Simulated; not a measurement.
MoN2:

```xyz
6
Lattice="5.3647 -1.8690 0.0000 5.3647 1.8690 0.0000 -1.5858 0.0000 3.8732" Properties=species:S:1:pos:R:3 pbc="T T T"
Mo    6.1302    0.0000    1.1923
Mo    3.0134    0.0000    2.6809
N     4.9368    0.0000    3.2725
N     4.2068    0.0000    0.6007
N     8.0594    0.0000    2.1556
N     1.0842    0.0000    1.7177
```

The cell comes from a database or a generator and needn't be the stable form of this composition.

Base run:

- Program: an electronic-structure code
- Functional: PBE
- Potentials or basis: built-in PAW
- Cutoff: 420 eV
- Density cutoff: 1680 eV
- k mesh: 8 × 8 × 7
- Occupations: fermi-dirac, width 0.05 eV
- Spin: no spin polarisation

Its results: band gap on the k mesh none (metal or under the smearing width); pressure -4.0 GPa; largest force 0.419 eV/Å.

After a change of settings the same cell gave: band gap on the k mesh none (metal or under the smearing width); pressure -13.9 GPa; largest force 0.725 eV/Å. Which change was it?
A. functional from PBE to LDA
B. functional from PBE to PBEsol; hubbard terms from none to Mo d U = 2 eV; hubbard projectors from none to ortho-atomic (the default)
C. functional from PBE to PBEsol
D. functional from PBE to r2SCAN; cutoff from 420 eV to 500 eV; density cutoff from 1680 eV to 2000 eV

A.

LDA binds more tightly than PBE, so the same cell stands under less pressure.

Caveats: the PAW data sets come from PBE, with cores solved anew for the run's functional, which leaves a small shift of forces and pressure (some runs).

Not every run made on this cell is shown here.

Time and hardware: 11 timed runs behind this (inputs of 6 atoms) took 16 to 46 s of wall time each (median 44 s), on 2 threads of Arm Neoverse V1 or Intel Xeon Platinum 8375C (Ice Lake). Of these: PBE band structure, 16 s; LDA band structure, 23 s; r2SCAN band structure, 31 s. The times give a sense of scale, and aren't a controlled comparison. The hosts were shared, and the program was a development build.
